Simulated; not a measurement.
Geometry optimisation: input, command and trajectory.

```yaml
crystal:
  lattice:
    - [-2.574489719, 2.574489719, 1.3974126432]
    - [2.574489719, -2.574489719, 1.3974126432]
    - [2.574489719, 2.574489719, -1.3974126432]
  atoms:
    - { symbol: Ge, position: [0.25, 0.75, 0.5] }
    - { symbol: Ge, position: [0.5, 0.5, 0.0] }
basis:
  ecutwfc: 420
kpoints:
  mp_grid: { grid: [16, 16, 16] }
hamiltonian:
  xc: pbe
scf:
  occupations: { method: gaussian, width: 0.1 }
output:
  forces: true
  stress: true
  eigenvalues: true
  write_density: true
  write_potential: true
  elf: true
  volumetric_format: npy
relax:
  adjacent_minimum: "off"
  f_tol: 0.005
  max_steps: 80
  cell: { stress_tol: 0.05 }
```

```bash
dft run input.yaml --threads 1 --pin off --max-ram 2560MiB --backend cpu --events-out ev --progress --plain --runs-dir out
```

Theory: DFT PBE, scalar-relativistic, plane waves, PAW.

Of 5 frames 5 are shown, positions in Å and forces in eV/Å; the SCF threshold varies from step to step. Steps run on the plane waves of an earlier cell, with a Pulay correction in the pressure. The basis is chosen afresh for the last frame, the zero of the energies, and at times for earlier ones too; energy and pressure step there, also at an unchanged geometry.

```xyz
2
Lattice="-2.5745 2.5745 1.3974 2.5745 -2.5745 1.3974 2.5745 2.5745 -1.3974" Properties=species:S:1:pos:R:3:forces:R:3 pbc="T T T" step=1 free_energy_over_end_meV_per_atom=7.14 pressure_GPa=3.04
Ge    2.5745    0.0000    0.6987    0.0000    0.0000    0.0000
Ge    0.0000    0.0000    1.3974    0.0000    0.0000    0.0000
2
Lattice="-2.6106 2.6106 1.4284 2.6106 -2.6106 1.4284 2.6106 2.6106 -1.4284" Properties=species:S:1:pos:R:3:forces:R:3 pbc="T T T" step=2 free_energy_over_end_meV_per_atom=0.54 pressure_GPa=-0.61
Ge    2.6106    0.0000    0.7142    0.0000    0.0000    0.0000
Ge    0.0000    0.0000    1.4284    0.0000    0.0000    0.0000
2
Lattice="-2.6040 2.6040 1.4236 2.6040 -2.6040 1.4236 2.6040 2.6040 -1.4236" Properties=species:S:1:pos:R:3:forces:R:3 pbc="T T T" step=3 free_energy_over_end_meV_per_atom=0.17 pressure_GPa=-0.05
Ge    2.6040    0.0000    0.7118    0.0000    0.0000    0.0000
Ge    0.0000    0.0000    1.4236    0.0000    0.0000    0.0000
2
Lattice="-2.6033 2.6033 1.4232 2.6033 -2.6033 1.4232 2.6033 2.6033 -1.4232" Properties=species:S:1:pos:R:3:forces:R:3 pbc="T T T" step=4 free_energy_over_end_meV_per_atom=0.16 pressure_GPa=0.00
Ge    2.6033    0.0000    0.7116    0.0000    0.0000    0.0000
Ge    0.0000    0.0000    1.4232    0.0000    0.0000    0.0000
2
Lattice="-2.6033 2.6033 1.4232 2.6033 -2.6033 1.4232 2.6033 2.6033 -1.4232" Properties=species:S:1:pos:R:3:forces:R:3 pbc="T T T" step=5 free_energy_over_end_meV_per_atom=0.00 pressure_GPa=0.00
Ge    2.6033    0.0000    0.7116    0.0000    0.0000    0.0000
Ge    0.0000    0.0000    1.4232    0.0000    0.0000    0.0000
```

It took 54 s on 1 thread of Intel(R) Xeon(R) Platinum 8488C (Sapphire Rapids) (shared host), peak memory 0.55 GiB.